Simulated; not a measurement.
The system is WO3.

```
W O
1.0
     3.80620    0.00000    0.00000
     0.00000    3.80620    0.00000
     0.00000    0.00000    3.80620
W O
1 3
Cartesian
  0.0000 0.0000 0.0000
  1.9031 0.0000 0.0000
  0.0000 1.9031 0.0000
  0.0000 0.0000 1.9031
```

The cell comes from a database or a generator and needn't be the stable form of this composition.

Base run:

```yaml
Program: an electronic-structure code
Functional: HSE06
Potentials_or_basis: built-in PAW
Cutoff: "420 eV (not typed: the program's choice for these potentials)"
k_mesh: 6 × 6 × 6
Occupations: fermi-dirac, width 0.05 eV
Spin: no spin polarisation
```

Its results: band gap on the k mesh 1.69 eV, indirect (least direct gap 2.78 eV); pressure -4.8 GPa.

Task: The run is repeated on the same cell with these changes: functional from HSE06 to PBE0. What comes out?

Result: Band gap on the k mesh 2.41 eV, indirect (least direct gap 3.47 eV); pressure -4.8 GPa.

Caveats: spin-orbit coupling is left out, which moves the levels of the heavy elements; the PAW data sets come from PBE, with cores solved anew for the run's functional, which leaves a small shift of forces and pressure; the thresholds are loose for stress.

Wall-clock times with 4 atoms in the input: HSE06 band structure, 50 s; PBE0 band structure, 1.9 min. They ran on one NVIDIA H100 GPU, with 2 threads of AMD EPYC 7R13 (Zen 3). The times give a sense of scale, and aren't a controlled comparison. The hosts were shared, and the program was a development build.
